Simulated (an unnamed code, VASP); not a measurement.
## Al2O3 in VASP and in the unnamed code

```
CELL_PARAMETERS angstrom
2.39880 1.38495 4.46271
-2.39880 1.38495 4.46271
0.00000 -2.76990 4.46271
ATOMIC_POSITIONS crystal
Al 0.69320 0.69320 0.69320
Al 0.30680 0.30680 0.30680
Al 0.50000 0.50000 0.50000
Al 0.00000 0.00000 0.00000
O 0.10797 0.39604 0.72036
O 0.27964 0.89203 0.60396
O 0.60396 0.27964 0.89203
O 0.39604 0.72036 0.10797
O 0.72036 0.10797 0.39604
O 0.89203 0.60396 0.27964
```

Measurements of this composition are mostly on another form, of space group No. 167.

Alike in both runs: task relaxation of cell and atoms; functional PBE; k mesh 7 × 7 × 7; occupations fermi-dirac, width 0.05 eV; no spin polarisation.

|  | VASP | unnamed code |
| --- | --- | --- |
| version | VASP 6.6.1 | unnamed code |
| potentials or method | VASP PAW PBE potentials, release 64 (Al, O) | unnamed-code PAW |
| plane-wave cutoff (eV) | 600 | 420 |
| valence electrons in the cell | 48 | 48 |

|  | VASP | unnamed code | unnamed code less VASP |
| --- | --- | --- | --- |
| gap on the k mesh at the Fermi level, each at its own relaxed structure (eV) | 5.67 | 5.66 | -0.010 |
| relaxed volume (Å³/atom) | 9.20 | 9.21 | +0.017 |
| relaxed cell length with the largest relative difference (Å) | 5.315 | 5.320 | +0.0051 |
| energy change over the relaxation (meV/atom) | -7 | -8 | -0.7 |

Caveats: an odd mesh through Γ misses points on the zone boundary, where band edges often lie (VASP); odd divisions of the mesh miss points on the zone boundary, where band edges often lie, so the gap on the mesh can be too wide (unnamed code); the plane-wave basis is chosen anew once the cell has moved, so the energies of steps on either side of that aren't comparable (unnamed code); the pressure holds a Pulay correction of +0.8 GPa for the finite cutoff (unnamed code). A hybrid or GW would open this gap; PBE tends to underestimate it.

Run times:

- unnamed code: 25 s of wall time on 4 threads of an Arm Neoverse V1, started by `dft run input.yaml --threads 4 --pin off --max-ram 11264MiB --backend cpu --events-out ev --progress --plain --runs-dir out`.

Each time is that of a single run on a shared host, so it is rough. The unnamed code's time covers its whole relaxation, of 8 steps. The unnamed code was a development build.
